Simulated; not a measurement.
# KNbO3 (Pm-3m): from the listed cell to zero pressure

Where does the pressure of KNbO3 (Pm-3m) vanish?

Computed with an electronic-structure code (DFT r²SCAN, scalar-relativistic, plane waves, PAW, unless a step's input says otherwise).

### 1 The starting structure

Symmetry: Pm-3m, No. 221, cubic system. The conventional cell has a = 4.029 Å, b = 4.029 Å, c = 4.029 Å, α = 90.00°, β = 90.00°, γ = 90.00°. K (site symmetry m-3m) has 12 O at 2.85 Å as nearest neighbours. Nb (site symmetry m-3m) has 6 O at 2.01 Å as nearest neighbours. O (site symmetry 4/mmm) has 2 Nb at 2.01 Å and 4 K at 2.85 Å as nearest neighbours.

As a file:

```
K Nb O
1.0
     4.02918    0.00000    0.00000
     0.00000    4.02918    0.00000
     0.00000    0.00000    4.02918
K Nb O
1 1 3
Direct
  0.00000 0.00000 0.00000
  0.50000 0.50000 0.50000
  0.00000 0.50000 0.50000
  0.50000 0.00000 0.50000
  0.50000 0.50000 0.00000
```

Starting moments: Nb 1.00 μB.

### 2 First run, at the start cell

input.yaml

```yaml
crystal:
  lattice:
    - [4.02918278, 0.0, 0.0]
    - [0.0, 4.02918278, 0.0]
    - [0.0, 0.0, 4.02918278]
  atoms:
    - { symbol: K, position: [0.0, 0.0, 0.0] }
    - { symbol: Nb, position: [0.5, 0.5, 0.5], spin: 1.0 }
    - { symbol: O, position: [0.0, 0.5, 0.5] }
    - { symbol: O, position: [0.5, 0.0, 0.5] }
    - { symbol: O, position: [0.5, 0.5, 0.0] }
basis:
  ecutwfc: 420
  ecutrho_ratio: 4
kpoints:
  mp_grid: { grid: [6, 6, 6] }
hamiltonian:
  xc: pbe
scf:
  occupations: { method: gaussian, width: 0.05 }
output:
  forces: true
  stress: true
  eigenvalues: true
  populations: true
magnetization:
  spin_polarized: true
```

The run is started by

```bash
$ dft run input.yaml --threads 2 --pin off --max-ram 5120MiB --backend cpu --events-out ev --progress --plain --runs-dir out
```

Standard output, shortened:

```text
Warning: RAYON_NUM_THREADS=2 ignored (pool sized by the plan → 2); use --threads N
[...]
Pseudopotentials: kind: paw
Pseudopotential: K, paw, valence charge 9, recommended cutoff 420 eV (normal), K.paw
Pseudopotential: Nb, paw, valence charge 13, recommended cutoff 420 eV (normal), Nb.paw
Pseudopotential: O, paw, valence charge 6, recommended cutoff 420 eV (normal), O.paw
Functional definition: PBE
[...]
Crystal: 5 atoms, lattice volume = 65.411 Å³
Basis set: ecut = 420 eV, 1309 PW (Γ), exchange–correlation on 54×54×54 points (8 copies of the dense FFT grid, shifted against one another)
Bands: 26, of which v1, the nominal top of the filled ones, is band 20 counted from 1 (19 counted from 0)
Symmetry: 48 space group operations
Space group: Pm-3m (ITA 221), of the structure as read, at distance tolerance 4.0e-5 Å
Magnetic group: BNS 221.92 (UNI 1594), of the structure as read, at distance tolerance 4.0e-5 Å
k-points: 20 of 216
[...]
Starting moments: Σ|m| = 1 μB on 1 of 5 sites
[...]
SCF iter   1: F=—  HF=-7797.437224 eV  |F-HF|=—  |Δ(HF+E_count)|=         —  Δρ=4.23e-2 (↑4.23e-2 ↓2.98e-2)  dr2=3.74e0  dr2_m=1.45e-1  M=0.000 μB ∫|m|=0.133 μB  β_m=0.30  ethr=3.10e-3  ⟨swp⟩=6.8  Hψ=4989  notcnv=0
[...]
spin=Collinear: Resta preconditioning applied to the charge; magnetization (m = ρ↑ − ρ↓) channel mixes plain (no charge-response kernel on spin).
[...]
SCF iter  10: F=-7797.525089 eV  HF=-7797.525089 eV  |F-HF|=2.63e-10  |Δ(HF+E_count)|=   4.63e-9  Δρ=2.87e-7 (↑2.87e-7 ↓2.77e-7)  dr2=1.93e-10  dr2_m=4.95e-13  M=0.000 μB ∫|m|=0.000 μB  ethr=2.35e-11  ⟨swp⟩=8.3  Hψ=4253  notcnv=0
[...]
WARN: the starting moments were not kept: the SCF closed with an absolute magnetisation of 3.1e-7 μB, where they sum to 1 μB in size (1 site). That is at most 0.1 of that sum. Measured as dr2_m measures the in/out step, that magnetisation stands 9.8e-15 eV from none, at or under the [...]
SCF converged after 10 iterations
Magnetization: 0.0000 μB (20.0000 up, 20.0000 down)
Absolute magnetization: 0.0000 μB (∫|ρ↑−ρ↓|, with the PAW one-centre terms)
Spin contamination: 0.0000 ħ² per cell (⟨S²⟩ above its minimum at these occupations)
Per-site moments (μB) at R_I (Å): [(-4.315290627583113e-9, 1.175238267380952), (5.929274439329362e-8, 0.8310189483750001), (-7.0991855451947416e-9, 0.8310189483750001), (-7.099185523146766e-9, 0.8310189483750001), (-7.099185506825918e-9, 0.8310189483750001)]
Free energy (F): -7797.525089 eV
[...]
E sigma→0 (E₀):  -7797.525089 eV
Fermi energy:    8.891093 eV
[...]
--- Forces (eV/Å), atoms counted from 1 ---
  atom   1  K     -0.00000000     0.00000000     0.00000000
  atom   2  Nb     0.00000000    -0.00000000     0.00000000
  atom   3  O      0.00000000    -0.00000000     0.00000000
  atom   4  O      0.00000000    -0.00000000     0.00000000
  atom   5  O      0.00000000    -0.00000000    -0.00000000
[...]
--- Stress (GPa, compression-positive) ---
       -0.363247      -0.000000       0.000000
        0.000000      -0.363247       0.000000
        0.000000       0.000000      -0.363247
  P = ⅓ Tr σ = -0.3632 GPa (-3.632 kbar)
--- Band table (eV; the first three rows and the last of 40) ---
[... band rows left out ...]
[...]
--- Löwdin populations: 5 sites ---
  site symbol       q [e]    m [muB]
     0      K      8.1928    -0.0000
     1     Nb     11.5054     0.0000
     2      O      6.7004    -0.0000
     3      O      6.7004    -0.0000
     4      O      6.7004    -0.0000
  spilling = 0.005018 (of n_electrons = 40.000000)
```

Run time: 5.8 s. Hardware: 2 threads of Arm Neoverse N1, shared host; peak memory 0.36 GiB.

Read off: volume 13.082 Å³/atom, pressure -0.36 GPa, mesh gap 1.52 eV, no moment left.

### 3 Volume adjusted, run 2

input.yaml, as its differences from that of step 2:

```diff
@@ -2,8 +2,8 @@
   lattice:
-    - [4.02918278, 0.0, 0.0]
-    - [0.0, 4.02918278, 0.0]
-    - [0.0, 0.0, 4.02918278]
+    - [4.0238033573, 0.0, 0.0]
+    - [0.0, 4.0238033573, 0.0]
+    - [0.0, 0.0, 4.0238033573]
   atoms:
     - { symbol: K, position: [0.0, 0.0, 0.0] }
-    - { symbol: Nb, position: [0.5, 0.5, 0.5], spin: 1.0 }
+    - { symbol: Nb, position: [0.5, 0.5, 0.5], spin: 0.05 }
     - { symbol: O, position: [0.0, 0.5, 0.5] }
```

The run is started by

```bash
$ dft run input.yaml --threads 2 --pin off --max-ram 5120MiB --backend cpu --events-out ev --progress --plain --runs-dir out
```

Standard output, shortened:

```text
Warning: RAYON_NUM_THREADS=2 ignored (pool sized by the plan → 2); use --threads N
[...]
Pseudopotentials: kind: paw
Pseudopotential: K, paw, valence charge 9, recommended cutoff 420 eV (normal), K.paw
Pseudopotential: Nb, paw, valence charge 13, recommended cutoff 420 eV (normal), Nb.paw
Pseudopotential: O, paw, valence charge 6, recommended cutoff 420 eV (normal), O.paw
Functional definition: PBE
[...]
Crystal: 5 atoms, lattice volume = 65.149 Å³
Basis set: ecut = 420 eV, 1309 PW (Γ), exchange–correlation on 54×54×54 points (8 copies of the dense FFT grid, shifted against one another)
Bands: 26, of which v1, the nominal top of the filled ones, is band 20 counted from 1 (19 counted from 0)
Symmetry: 48 space group operations
Space group: Pm-3m (ITA 221), of the structure as read, at distance tolerance 4.0e-5 Å
Magnetic group: BNS 221.92 (UNI 1594), of the structure as read, at distance tolerance 4.0e-5 Å
k-points: 20 of 216
[...]
Starting moments: Σ|m| = 0.05 μB on 1 of 5 sites
[...]
WARN: the starting moments were not kept: the SCF closed with an absolute magnetisation of 1.3e-8 μB, where they sum to 0.05 μB in size (1 site). That is at most 0.1 of that sum. Measured as dr2_m measures the in/out step, that magnetisation stands 2.2e-17 eV from none, at or under the [...]
Free energy (F): -7797.525268 eV
[...]
E sigma→0 (E₀):  -7797.525268 eV
Fermi energy:    8.948593 eV
[...]
--- Forces (eV/Å), atoms counted from 1 ---
  atom   1  K     -0.00000000    -0.00000000     0.00000000
  atom   2  Nb     0.00000000    -0.00000000    -0.00000000
  atom   3  O      0.00000000     0.00000000     0.00000000
  atom   4  O     -0.00000000    -0.00000000    -0.00000000
  atom   5  O     -0.00000000     0.00000000     0.00000000
[...]
--- Stress (GPa, compression-positive) ---
        0.342131       0.000000       0.000000
       -0.000000       0.342131       0.000000
        0.000000       0.000000       0.342131
  P = ⅓ Tr σ = 0.3421 GPa (3.421 kbar)
--- Band table (eV; the first three rows and the last of 40) ---
[... band rows left out ...]
[...]
--- Löwdin populations: 5 sites ---
  site symbol       q [e]    m [muB]
     0      K      8.1926     0.0000
     1     Nb     11.5061     0.0000
     2      O      6.7001    -0.0000
     3      O      6.7001    -0.0000
     4      O      6.7001    -0.0000
  spilling = 0.005024 (of n_electrons = 40.000000)
```

It took 5.7 s on 2 threads of Arm Neoverse N1, shared host; peak memory 0.36 GiB.

Read off: volume 13.030 Å³/atom, pressure 0.34 GPa, gap on the mesh 1.53 eV, no moment left.

### 4 Another level, run 3

input.yaml, as its differences from that of step 3:

```diff
@@ -7,3 +7,3 @@
     - { symbol: K, position: [0.0, 0.0, 0.0] }
-    - { symbol: Nb, position: [0.5, 0.5, 0.5], spin: 0.05 }
+    - { symbol: Nb, position: [0.5, 0.5, 0.5], spin: 1.0 }
     - { symbol: O, position: [0.0, 0.5, 0.5] }
@@ -12,3 +12,3 @@
 basis:
-  ecutwfc: 420
+  ecutwfc: 500
   ecutrho_ratio: 4
@@ -17,3 +17,3 @@
 hamiltonian:
-  xc: pbe
+  xc: r2scan
 scf:
```

The run is started by

```bash
$ dft run input.yaml --threads 2 --pin off --max-ram 5120MiB --backend cpu --events-out ev --progress --plain --runs-dir out
```

Standard output:

```text
Warning: RAYON_NUM_THREADS=2 ignored (pool sized by the plan → 2); use --threads N
Engine: dft, aarch64-unknown-linux-gnu
Pseudopotentials: kind: paw
Pseudopotential: K, paw, valence charge 9, recommended cutoff 500 eV (meta_gga), K.paw
Pseudopotential: Nb, paw, valence charge 13, recommended cutoff 500 eV (meta_gga), Nb.paw
Pseudopotential: O, paw, valence charge 6, recommended cutoff 500 eV (meta_gga), O.paw
Functional definition: r2SCAN
  parameter k0 = 0.174
  parameter k1 = 0.065
  parameter a1 = 4.9479
  exchange = r2scan_x(k0 = k0, k1 = k1, a1 = a1)
  correlation = r2scan_c
Crystal: 5 atoms, lattice volume = 65.149 Å³
Basis set: ecut = 500 eV, 1647 PW (Γ), exchange–correlation on 120×120×120 points (64 copies of the dense FFT grid, shifted against one another)
Bands: 26, of which v1, the nominal top of the filled ones, is band 20 counted from 1 (19 counted from 0)
Symmetry: 48 space group operations
Space group: Pm-3m (ITA 221), of the structure as read, at distance tolerance 4.0e-5 Å
Magnetic group: BNS 221.92 (UNI 1594), of the structure as read, at distance tolerance 4.0e-5 Å
k-points: 20 of 216
Non-local potential: K, projectors of the file, l = 0: 3, l = 1: 2, l = 2: 2
Non-local potential: Nb, projectors of the file, l = 0: 3, l = 1: 2, l = 2: 2, l = 3: 1
Non-local potential: O, projectors of the file, l = 0: 2, l = 1: 2, l = 2: 1
PAW form: soft (Blöchl's): semilocal exchange-correlation on the pseudo side does not see the compensation charge
PAW frozen core: K, regenerated for the run's functional (the file was generated under x = pbe(κ = 0.804, μ = 0.2195149727645171), c = pbe(β = 0.06672455060314922))
PAW frozen core: Nb, regenerated for the run's functional (the file was generated under x = pbe(κ = 0.804, μ = 0.2195149727645171), c = pbe(β = 0.06672455060314922))
PAW frozen core: O, regenerated for the run's functional (the file was generated under x = pbe(κ = 0.804, μ = 0.2195149727645171), c = pbe(β = 0.06672455060314922))
PAW one-centre angular grid: K, 302 points (default); XC on 160 Gauss nodes
PAW one-centre angular grid: Nb, 590 points (default); XC on 160 Gauss nodes
PAW one-centre angular grid: O, 302 points (default); XC on 160 Gauss nodes
Initial density: superposition of atomic densities (chi_scale 0.1, normalization cell, long waves kept (reshape's long-wave potential 0.00 eV rms))
Starting moments: Σ|m| = 1 μB on 1 of 5 sites
Initial wavefunctions: pseudopotential atomic-orbital guess
Functional: x = r2scan, c = r2scan; τ floored in thin density (d = 2e-4 eV/Å³)
SCF iter   1: F=—  HF=-7817.017145 eV  |F-HF|=—  |Δ(HF+E_count)|=         —  Δρ=4.18e-2 (↑4.18e-2 ↓3.34e-2)  dr2=4.34e0  dr2_τ=1.25e-1  dr2_m=1.22e-1  M=0.000 μB ∫|m|=0.397 μB  β_m=0.30  ethr=3.10e-3  ⟨swp⟩=6.7  Hψ=4850  notcnv=0
Mixer restart at iter 1: flushing history
preconditioner: auto → Resta (q_TF=auto, 2.515 Å⁻¹)  ε∞=4.1  [insulator: Δε(μ)=1.777 eV  Ē_g=14.263 eV  σ=0.050 eV  W_gap=1.00  n_scr=18 (ndim 8)  ℏωp=25.2 eV  f_vac=0.000  D(μ)=0.00/eV (n_scr^D=0)  ε∞_Penn≈4.1]
spin=Collinear: Resta preconditioning applied to the charge; magnetization (m = ρ↑ − ρ↓) channel mixes plain (no charge-response kernel on spin).
SCF iter   2: F=—  HF=-7817.607849 eV  |F-HF|=—  |Δ(HF+E_count)|=   5.91e-1  Δρ=2.95e-2 (↑2.95e-2 ↓2.22e-2)  dr2=1.90e0  dr2_τ=2.09e-2  dr2_m=6.15e-2  M=0.000 μB ∫|m|=0.365 μB  β_m=0.30  ethr=3.10e-3  ⟨swp⟩=2.5  Hψ=2033  notcnv=0  defer=76  κ⁻¹=1.0e0(r=1)
SCF iter   3: F=—  HF=-7817.874098 eV  |F-HF|=—  |Δ(HF+E_count)|=   2.66e-1  Δρ=1.45e-2 (↑1.45e-2 ↓1.15e-2)  dr2=3.75e-1  dr2_τ=4.80e-3  dr2_m=1.21e-2  M=0.000 μB ∫|m|=0.250 μB  β_m=0.30  ethr=3.10e-3  ⟨swp⟩=2.5  Hψ=1786  notcnv=0  defer=76  κ⁻¹=1.2e-1(r=2)
SCF iter   4: F=—  HF=-7817.861453 eV  |F-HF|=—  |Δ(HF+E_count)|=   1.26e-2  Δρ=7.08e-3 (↑6.11e-3 ↓7.08e-3)  dr2=6.69e-2  dr2_τ=1.60e-3  dr2_m=3.65e-3  M=0.000 μB ∫|m|=0.157 μB  β_m=0.30  ethr=9.37e-4  ⟨swp⟩=2.9  Hψ=2185  notcnv=0  defer=75  κ⁻¹=1.5e-2(r=3)
SCF iter   5: F=—  HF=-7817.872067 eV  |F-HF|=—  |Δ(HF+E_count)|=         —  Δρ=3.62e-3 (↑3.62e-3 ↓2.99e-3)  dr2=1.07e-2  dr2_τ=3.62e-4  dr2_m=2.73e-3  M=0.000 μB ∫|m|=0.075 μB  β_m=0.30  ethr=1.67e-4  ⟨swp⟩=2.3  Hψ=1551  notcnv=0  defer=74
Mixer restart at iter 5: flushing history
SCF iter   6: F=—  HF=-7817.875337 eV  |F-HF|=—  |Δ(HF+E_count)|=   3.27e-3  Δρ=2.61e-3 (↑2.61e-3 ↓2.40e-3)  dr2=6.09e-3  dr2_τ=1.88e-4  dr2_m=1.79e-3  M=0.000 μB ∫|m|=0.062 μB  β_m=0.30  ethr=2.66e-5  ⟨swp⟩=1.0  Hψ=1040  notcnv=0  defer=74  κ⁻¹=1.0e0(r=1)
SCF iter   7: F=—  HF=-7817.880355 eV  |F-HF|=—  |Δ(HF+E_count)|=   5.02e-3  Δρ=1.03e-3 (↑6.20e-4 ↓1.03e-3)  dr2=7.23e-4  dr2_τ=2.54e-5  dr2_m=2.89e-4  M=0.000 μB ∫|m|=0.027 μB  β_m=0.30  ethr=1.52e-5  ⟨swp⟩=2.4  Hψ=1922  notcnv=0  defer=74  κ⁻¹=2.3e-2(r=2)
SCF iter   8: F=—  HF=-7817.880719 eV  |F-HF|=—  |Δ(HF+E_count)|=   3.63e-4  Δρ=3.85e-4 (↑3.85e-4 ↓3.77e-4)  dr2=9.31e-5  dr2_τ=7.54e-6  dr2_m=4.32e-5  M=0.000 μB ∫|m|=0.011 μB  β_m=0.30  ethr=1.81e-6  ⟨swp⟩=2.0  Hψ=1617  notcnv=0  defer=74  κ⁻¹=8.7e-3(r=3)
SCF iter   9: F=—  HF=-7817.880772 eV  |F-HF|=—  |Δ(HF+E_count)|=   5.30e-5  Δρ=3.12e-4 (↑3.12e-4 ↓2.52e-4)  dr2=4.95e-5  dr2_τ=2.56e-6  dr2_m=2.40e-5  M=0.000 μB ∫|m|=0.008 μB  β_m=0.30  ethr=2.33e-7  ⟨swp⟩=1.9  Hψ=1384  notcnv=0  defer=74  κ⁻¹=1.6e-3(r=4)
SCF iter  10: F=—  HF=-7817.880852 eV  |F-HF|=—  |Δ(HF+E_count)|=   8.05e-5  Δρ=8.33e-5 (↑8.33e-5 ↓7.66e-5)  dr2=2.34e-6  dr2_τ=2.95e-7  dr2_m=3.02e-6  M=0.000 μB ∫|m|=0.003 μB  β_m=0.30  ethr=1.24e-7  ⟨swp⟩=2.0  Hψ=1725  notcnv=0  defer=74  κ⁻¹=3.2e-4(r=5)
SCF iter  11: F=—  HF=-7817.880858 eV  |F-HF|=—  |Δ(HF+E_count)|=   5.52e-6  Δρ=5.37e-5 (↑3.53e-5 ↓5.37e-5)  dr2=9.46e-7  dr2_τ=6.48e-8  dr2_m=8.11e-7  M=0.000 μB ∫|m|=0.001 μB  β_m=0.30  ethr=5.86e-9  ⟨swp⟩=2.0  Hψ=1829  notcnv=0  defer=74  κ⁻¹=3.4e-5(r=6)
SCF iter  12: F=—  HF=-7817.880858 eV  |F-HF|=—  |Δ(HF+E_count)|=   7.80e-7  Δρ=1.50e-5 (↑1.31e-5 ↓1.50e-5)  dr2=6.59e-8  dr2_τ=6.90e-9  dr2_m=9.36e-8  M=0.000 μB ∫|m|=0.000 μB  β_m=0.30  ethr=2.37e-9  ⟨swp⟩=2.0  Hψ=1836  notcnv=0  defer=74  κ⁻¹=6.0e-6(r=7)
SCF iter  13: F=—  HF=-7817.880858 eV  |F-HF|=—  |Δ(HF+E_count)|=   6.08e-8  Δρ=8.63e-6 (↑8.63e-6 ↓8.03e-6)  dr2=4.25e-8  dr2_τ=1.88e-9  dr2_m=2.78e-8  M=0.000 μB ∫|m|=0.000 μB  β_m=0.30  ethr=1.65e-10  ⟨swp⟩=2.0  Hψ=1634  notcnv=0  defer=74  κ⁻¹=2.1e-6(r=8)
SCF iter  14: F=—  HF=-7817.880858 eV  |F-HF|=—  |Δ(HF+E_count)|=   4.33e-8  Δρ=2.33e-6 (↑2.33e-6 ↓2.12e-6)  dr2=3.54e-9  dr2_τ=2.27e-10  dr2_m=1.91e-9  M=0.000 μB ∫|m|=0.000 μB  β_m=0.30  ethr=1.06e-10  ⟨swp⟩=2.0  Hψ=1723  notcnv=0  defer=74  κ⁻¹=4.7e-7(r=8)
SCF iter  15: F=—  HF=-7817.880858 eV  |F-HF|=—  |Δ(HF+E_count)|=   3.37e-9  Δρ=1.19e-6 (↑1.08e-6 ↓1.19e-6)  dr2=1.09e-9  dr2_τ=7.02e-11  dr2_m=1.33e-10  M=0.000 μB ∫|m|=0.000 μB  β_m=0.30  ethr=8.84e-12  ⟨swp⟩=2.0  Hψ=1733  notcnv=0  defer=74  κ⁻¹=2.7e-7(r=8)
SCF iter  16: F=-7817.880858 eV  HF=-7817.880858 eV  |F-HF|=5.64e-11  |Δ(HF+E_count)|=   1.14e-9  Δρ=2.36e-7 (↑2.36e-7 ↓2.04e-7)  dr2=6.12e-11  dr2_τ=2.28e-12  dr2_m=5.90e-12  M=0.000 μB ∫|m|=0.000 μB  ethr=2.73e-12  ⟨swp⟩=7.5  Hψ=4247  notcnv=0
SCF 1 converged in 16 iterations: F = -7817.880858 eV  dr2 = 6.12e-11
WARN: the starting moments were not kept: the SCF closed with an absolute magnetisation of 4.2e-6 μB, where they sum to 1 μB in size (1 site). That is at most 0.1 of that sum. Measured as dr2_m measures the in/out step, that magnetisation stands 2.4e-12 eV from none, at or under the dr2_threshold of 1.0e-7 eV: it is no larger than a step whose dr2_m would equal this threshold. The system may hold no moment; this SCF shows only that its start led to no more than that. To try another start: raise the starting moments (crystal.atoms[].spin, magnetization.per_species, magnetization.initial_magnetization, or on a non-collinear deck that types none of these the spinor_matrix: blocks that start its atoms; where the total moment is fixed, keep their sum and leave initial_magnetization as it is; typed ones take the place of any that the run laid by itself, positive ones on a crystal's lanthanoids without a Hubbard term where scf.initial_density.shell_occupations: [] is typed) or, if the notice of its spin-set hold's release reads "site moments contracting" or "site moments show no strong build", lengthen the hold (scf.mixing.spin_hold: { on: { confirm: 4 } }). Each may lead to a state that holds a moment. A second SCF, from the converged charge density, with the starting moments and any scf.initial_density.shell_occupations laid on it anew, would have followed, and was not run: the deck does not ask for one (magnetization.retry_lost_moments is false, the default). To let it run, set magnetization.retry_lost_moments: true and run the deck again, where that key's refused combinations let it; where memory then withholds it, that run's warning says so.
this state was not tested for a lower state beside it, because the mixer in use, unlike msr1, does not test its closes by its own steps (another_mixer; see scf.mixing.algorithm and scf.lower_state_search)
SCF converged after 16 iterations
Magnetization: 0.0000 μB (20.0000 up, 20.0000 down)
Absolute magnetization: 0.0000 μB (∫|ρ↑−ρ↓|, with the PAW one-centre terms)
Spin contamination: 0.0000 ħ² per cell (⟨S²⟩ above its minimum at these occupations)
Per-site moments (μB) at R_I (Å): [(-9.093130210074942e-9, 1.173669189044561), (8.919429633351272e-7, 0.8299094424431251), (-5.726284913080171e-7, 0.8299094424431251), (-5.726284910121749e-7, 0.8299094424431251), (-5.72628491111474e-7, 0.8299094424431251)]
Free energy (F): -7817.880858 eV
Harris-Foulkes:  -7817.880858 eV  (|F-HF|=5.64e-11)
Internal energy: -7817.880858 eV  (E = F + TS)
E sigma→0 (E₀):  -7817.880858 eV
Fermi energy:    8.772137 eV
--- Per-component energies (eV) ---
  E_band       = -265.292229
  E_kinetic    = 1174.783787
  E_local      = -2393.134672  (includes V_loc(G=0)·N_el)
  E_nonlocal   = 267.127995
  E_hartree    = 810.933716
  E_xc         = -525.341865
  E_vxc        = -741.566928  (∫ρ·V_xc dr)
  E_paw        = -4355.324762  (= ΣΔE_a)
  E_vpaw       = -240.455838  (= ΣTr[D̂ρ^β])
  E_aug_tail   = 0.003163  (compensation charges beyond the density's cutoff)
  E_vtau       = 46.082772  (kinetic-family band-sum trace: ∫τ·v_τ [+ j·A + Jᵃ·Aᵃ] dr)
  E_ewald      = -2796.443782
  E_core_change = -0.484439  (= ΣΔE_core)
  E_smearing   = -0.000000  (= −TS)
  E_closure    = 0.000000  (closes the sum)
  Σ components = -7817.880858   (vs F -7817.880858, Δ=0.00e0)
--- Forces (eV/Å), atoms counted from 1 ---
  atom   1  K     -0.00000000     0.00000000     0.00000000
  atom   2  Nb     0.00000000     0.00000000    -0.00000000
  atom   3  O      0.00000000     0.00000000    -0.00000000
  atom   4  O     -0.00000000    -0.00000000    -0.00000000
  atom   5  O      0.00000000    -0.00000000    -0.00000000
  max |Σ_I F_I| component: 5.80e-29 eV/Å
--- Stress (GPa, compression-positive) ---
       -3.844702       0.000000       0.000000
        0.000000      -3.844702       0.000000
        0.000000       0.000000      -3.844702
  P = ⅓ Tr σ = -3.8447 GPa (-38.447 kbar)
--- Band table (eV; the first three rows and the last of 40) ---
  k-point 0 ↑: bands = ["-48.9379", "-24.2277", "-24.2277", "-24.2277", "-20.5699", "-10.3022", "-9.8980", "-9.8980", "-3.3454", "-3.3454", "-3.3454", "5.5356", "5.5356", "5.5356", "6.7501", "6.7501", "6.7501", "7.1384", "7.1384", "7.1384", "9.7203", "9.7203", "9.7203", "13.3704", "13.3704", "15.2406"]
  k-point 1 ↑: bands = ["-48.9374", "-24.2639", "-24.2265", "-24.2265", "-20.5636", "-10.2538", "-9.8931", "-9.7258", "-3.3366", "-3.3366", "-3.3163", "4.8692", "5.4973", "5.4973", "6.3735", "6.3735", "6.5035", "6.6386", "7.0369", "7.0369", "9.7461", "10.4515", "10.4515", "13.3743", "14.4024", "15.7962"]
  k-point 2 ↑: bands = ["-48.9363", "-24.3350", "-24.2243", "-24.2243", "-20.5511", "-10.2542", "-9.8832", "-9.2406", "-3.3190", "-3.3190", "-3.2577", "3.3602", "5.3954", "5.3954", "5.8199", "5.8199", "5.9380", "6.4284", "6.9656", "6.9656", "9.7989", "11.6757", "11.6757", "13.3815", "15.7157", "17.0514"]
  k-point 19 ↓: bands = ["-48.9316", "-24.3573", "-24.3573", "-24.3573", "-20.5218", "-8.9382", "-8.9382", "-8.9382", "-3.5725", "-3.5725", "-3.5725", "2.3809", "2.3809", "3.3086", "3.9590", "3.9590", "3.9590", "7.8240", "7.8240", "7.8240", "13.4395", "13.4395", "13.4395", "17.4542", "17.4542", "17.4542"]
--- Löwdin populations: 5 sites ---
  site symbol       q [e]    m [muB]
     0      K      8.1859     0.0000
     1     Nb     11.3874     0.0000
     2      O      6.7410    -0.0000
     3      O      6.7410    -0.0000
     4      O      6.7410    -0.0000
  spilling = 0.005091 (of n_electrons = 40.000000)
```

Run time: 16 s. Hardware: 2 threads of Arm Neoverse N1, shared host; peak memory 0.5 GiB.

Read off: volume 13.030 Å³/atom, pressure -3.84 GPa, gap on the mesh 1.90 eV, no moment left.

[end of part 1 of 2]
